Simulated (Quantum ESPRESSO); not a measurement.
The system is CsO2.

```
CELL_PARAMETERS angstrom
-2.23850 2.23850 3.67500
2.23850 -2.23850 3.67500
2.23850 2.23850 -3.67500
ATOMIC_POSITIONS crystal
Cs 0.00000 0.00000 0.00000
O 0.58110 0.58110 0.00000
O 0.41890 0.41890 0.00000
```

- Program: Quantum ESPRESSO 7.5
- Task: single point
- Functional: PBE
- Potentials or basis: SSSP 1.3 efficiency PBE
- Cutoff: 748 eV
- Density cutoff: 5987 eV
- k mesh: 8 × 8 × 8
- Occupations: fermi-dirac, width 0.05 eV
- Spin: no spin polarisation

On this cell: pressure 7.6 GPa; largest force 9.653 eV/Å; band gap on the k mesh none (metal or under the smearing width).

The same run follows on a disturbed copy (atoms moved at random, drawn with an rms of 0.05 Å):

```xyz
3
Lattice="-2.2385 2.2385 3.6750 2.2385 -2.2385 3.6750 2.2385 2.2385 -3.6750" Properties=species:S:1:pos:R:3 pbc="T T T"
Cs    0.0440   -0.0346    0.0042
O     0.0456    0.0044    4.2476
O    -0.0125    0.0206    3.0360
```

Q: What changes?

A: The energy (extrapolated to zero smearing) moves by -58.8 meV/atom; pressure 6.2 GPa; largest force 7.776 eV/Å; band gap on the k mesh none (metal or under the smearing width).

Forces in eV/Å, atoms in the order of the input:
```
Cs  -0.029  0.051 -0.040
O    0.332 -0.115  7.768
O   -0.303  0.064 -7.728
```

Stress tensor (GPa, compression positive):
```
-0.26 -0.04  0.92
-0.04 -0.30 -0.25
 0.92 -0.25 19.16
```

Caveats: an odd number of electrons without spin polarisation forces a metal; a magnetic or distorted state may lie lower.

Of two timed runs behind this (PBE single point; inputs of 3 atoms), the shorter took 66 s of wall time and the longer 4.9 min, on one thread of Arm Neoverse V2. Launch command: `OMP_NUM_THREADS=1 pw.x -in pw.in > pw.out`. The hosts were shared with other jobs, which can slow a run.
